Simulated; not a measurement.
FeO2: the effect of functional

FeO2:

```
Fe O
1.0
     1.46532    0.84600    4.82068
    -1.46532    0.84600    4.82068
     0.00000   -1.69200    4.82068
Fe O
1 2
Direct
  0.50000 0.50000 0.50000
  0.23208 0.23208 0.23208
  0.76792 0.76792 0.76792
```

The cell comes from a database or a generator and needn't be the stable form of this composition.

The cell isn't the ideal one: volume scaled by 0.94.

Alike in all runs:

- Program: an electronic-structure code
- Task: single point
- Potentials or basis: built-in PAW
- Cutoff: 420 eV (not typed: the program's choice for these potentials)
- k mesh: 10 × 10 × 10
- Occupations: fermi-dirac, width 0.05 eV
- Spin: collinear spin, ferromagnetic start
- Starting moments: [3.0, 0.0, 0.0] μB

Problem. One run gave: pressure -12.5 GPa; largest force 0.70 eV/Å. Which functional did it use?
A. PBEsol
B. PBE
C. LDA

Solution. B.

| functional | pressure (GPa) | largest force (eV/Å) |
| --- | --- | --- |
| LDA | -23.9 | 1.47 |
| PBE | -12.5 | 0.70 |
| PBEsol | -18.5 | 1.07 |

Caveats: a cell with one magnetic atom can't hold antiferromagnetic order, which such compounds often take; the PAW data sets come from PBE, with cores solved anew for the run's functional, which leaves a small shift of forces and pressure (some runs); forces of over 1 eV/Å show positions far from the minimum, so gaps and moduli don't describe the material at rest (some runs).

Wall-clock times with 3 atoms in the input: PBEsol single point, 9.8 s; PBE single point, 12 s; LDA single point, 14 s. They ran on one thread of Intel Xeon at 2.3 GHz. Launch command: `dft run input.yaml --threads 1 --pin off --max-ram 3584MiB --backend cpu --events-out ev --progress --plain --runs-dir out`. This isn't a like-for-like benchmark. The hosts were shared, and the program was a development build.
